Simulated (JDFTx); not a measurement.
InP under changes of volume

One of the cells (25.728 Å³/atom); the others are scaled copies at fixed shape and fractional positions:

```
In P
1.0
     4.16811    0.00000    0.00000
    -2.08406    3.60969    0.00000
     0.00000    0.00000    6.83999
In P
2 2
Direct
  0.33333 0.66667 0.00020
  0.66667 0.33333 0.50020
  0.33333 0.66667 0.37480
  0.66667 0.33333 0.87480
```

Measurements of this composition are mostly on another form, of space group No. 216.

| Quantity | Value |
| --- | --- |
| Program | JDFTx 1.7.0 (patched build) |
| Functional | PBEsol |
| Potentials or basis | PseudoDojo-SR-PBEsol-0.4.1-standard with smoothed tails |
| Cutoff | 952 eV |
| Density cutoff | 7619 eV |
| k mesh | 7 × 7 × 4 |
| Occupations | fermi-dirac, width 0.05 eV |
| Spin | no spin polarisation |

```csv
volume (Å³/atom),energy over the lowest point (meV/atom),pressure (GPa),gap on the mesh (eV),largest force (eV/Å)
24.184,?,?,?,?
24.699,4.10,2.0,0.78,0.008
25.213,0.00,0.5,0.67,0.002
25.728,0.43,-0.8,0.55,0.002
26.242,4.90,-2.0,0.44,0.007
26.757,12.97,-3.0,0.34,0.011
27.272,24.24,-4.0,0.23,0.014
```

Problem. What does the run at 24.184 Å³/atom give?

Solution. Energy over the lowest point 13.26 meV/atom; pressure 3.7 GPa; gap on the mesh 0.90 eV; largest force 0.013 eV/Å.

Worked out: A Birch-Murnaghan fit of order 3 (a polynomial in V^(-2/3)) to the other rows has its minimum at 25.42 Å³/atom with B0 = V·E''(V) = 67 GPa and B' = 4.8 at fixed shape and positions, which overstates the stiffness. It gives 13.32 meV/atom at 24.184 Å³/atom, against the run's 13.26, and -dE/dV = 3.7 GPa, against 3.7. A straight line through the other rows of the gap, of slope -5.55 eV per unit of ln V (its deformation potential), extrapolates to 0.90 eV, against the run's 0.90.

Energies are extrapolated to zero smearing.

Caveats: spin-orbit coupling is left out, which moves the levels of the heavy elements; an odd mesh through Γ misses points on the zone boundary, where band edges often lie (some runs).

Cost: 7 timed runs behind this (PBEsol equation of state; inputs of 4 atoms) took 2.4 to 2.5 min of wall time each (median 2.5 min), on one thread of Intel Xeon 6975P-C (Granite Rapids). Launch command: `jdftx -c 1 -i InP.in -o InP.out`. The hosts were shared, so the times are rough.
